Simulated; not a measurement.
# CdTe: the cost of one run

Program: an electronic-structure code. Level of theory: DFT PBE, scalar-relativistic, plane waves, PAW. These are calculated values, not measurements.

1 further run of the same task is left out (set aside as unsound or not needed).

### Step 1. The starting structure

It takes space group P6_422 (No. 181, hexagonal). Conventional cell: a = 4.619 Å, b = 4.619 Å, c = 10.480 Å, α = 90.00°, β = 90.00°, γ = 120.00°. Around Cd (site symmetry 222) lie 4 Te at 2.90 Å. Te (site symmetry 222) is surrounded by 4 Cd at 2.90 Å.

Structure file:

```cif
data_structure
_symmetry_space_group_name_H-M 'P 1'
_symmetry_Int_Tables_number 1
_cell_length_a 4.6190
_cell_length_b 4.6190
_cell_length_c 10.4803
_cell_angle_alpha 90.000
_cell_angle_beta 90.000
_cell_angle_gamma 120.000
_cell_volume 193.64
loop_
_atom_site_label
_atom_site_type_symbol
_atom_site_fract_x
_atom_site_fract_y
_atom_site_fract_z
_atom_site_occupancy
Cd1 Cd 0.00000 0.49995 0.66667 1
Cd2 Cd 0.50005 0.50005 0.00000 1
Cd3 Cd 0.49995 0.00000 0.33333 1
Te1 Te 0.00000 0.50000 0.16667 1
Te2 Te 0.50000 0.50000 0.50000 1
Te3 Te 0.50000 0.00000 0.83333 1
```

It goes back to an entry of the Materials Project, which need not be the stable form.

It is the result of an earlier relaxation at this level (volume 32.27 Å³/atom; gap on the mesh: none (metal)).

### Step 2. What is varied

The energy is mapped over two homogeneous strains (x along [1 0 0], y along [1 2 0], z along [0 0 1] of the conventional cell).

The axes are (1) engineering shear strain xy: 9 values from −8 to 8 %; (2) strain +e along x and -e along y: 9 values from −11.00 %.

Nothing else is relaxed (fractional coordinates fixed). Energies count from the relaxed crystal. Points are written as (first, second).

### Step 3. The run at (−8 %, −11.00 %)

Input file input.yaml:

```yaml
crystal:
  lattice:
    - [4.1109180903, -0.1847603636, 0.0]
    - [-2.2154662136, 4.5325791076, 0.0]
    - [0.0, 0.0, 10.4803128894]
  atoms:
    - { symbol: Cd, position: [1.0, 0.499949056, 0.6666666667] }
    - { symbol: Cd, position: [0.500050944, 0.500050944, 0.0] }
    - { symbol: Cd, position: [0.499949056, 0.0, 0.3333333333] }
    - { symbol: Te, position: [0.0, 0.4999963458, 0.1666666667] }
    - { symbol: Te, position: [0.5000036542, 0.5000036542, 0.5] }
    - { symbol: Te, position: [0.4999963458, 0.0, 0.8333333333] }
basis:
  ecutwfc: 420
kpoints:
  mp_grid: { grid: [12, 12, 4] }
hamiltonian:
  xc: pbe
  pseudopotentials: { kind: paw, paw: { folder: soft_1 } }
scf:
  occupations: { method: gaussian, width: 0.15 }
output:
  forces: true
  stress: true
  eigenvalues: true
```

The run is started by

```sh
dft run input.yaml --threads 4 --pin off --max-ram 8192MiB --backend cpu --events-out ev --progress --plain --runs-dir out
```

Q: Estimate wall time and peak memory on 4 threads of Intel Xeon 6975P-C (Granite Rapids), shared host.

About 40 s, with a peak of 2.3 GiB.
